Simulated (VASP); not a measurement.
The system is Li2Se.

```
CELL_PARAMETERS angstrom
0.00000 3.00250 3.00250
3.00250 0.00000 3.00250
3.00250 3.00250 0.00000
ATOMIC_POSITIONS crystal
Se 0.00000 0.00000 0.00000
Li 0.75000 0.75000 0.75000
Li 0.25000 0.25000 0.25000
```

| Item | Value |
| --- | --- |
| Program | VASP 6.6.1 |
| Task | relaxation of cell and atoms |
| Functional | vdW-DF |
| Potentials or basis | VASP PAW PBE potentials, release 64 (Se, Li_sv) |
| Cutoff | 600 eV |
| k mesh | 8 × 8 × 8 |
| Occupations | fermi-dirac, width 0.05 eV |
| Spin | no spin polarisation |

At the start: pressure 1.2 GPa; volume 18.05 Å³/atom.

Task: Where does the relaxation end?

Result: Over 3 steps the energy falls by 2.2 meV/atom and the volume is 18.64 Å³/atom (+3.3 %); space group Fm-3m (No. 225, to 0.05 Å).

Step by step:
| step | energy change (eV) | largest force (eV/Å) | pressure (GPa) | volume (Å³) |
| --- | --- | --- | --- | --- |
| 1 | 0.0000 | 0.0000 | 1.17 | 54.14 |
| 2 | -0.0053 | 0.0000 | 0.48 | 55.17 |
| 3 | -0.0066 | 0.0000 | 0.04 | 55.92 |

Final structure:
```
Se Li
1.0
     0.00000    3.03506    3.03506
     3.03506    0.00000    3.03506
     3.03506    3.03506    0.00000
Se Li
1 2
Direct
  0.00000 0.00000 0.00000
  0.75000 0.75000 0.75000
  0.25000 0.25000 0.25000
```

Caveat: the cutoff is under 1.25 times the usual one of these potentials, so pressure, stress and relaxed cells hold a basis-set (Pulay) error; the PAW data sets were made with another functional, which shifts forces and pressure a little.

Run time: the vdW-DF cell relaxation behind this (3 atoms in its input) took 94 s of wall time on one MPI rank of AMD EPYC 9R45 (Zen 5). Launch command: `mpirun -np 1 vasp_std > vasp.out`. The host was shared with other jobs, which can slow a run.
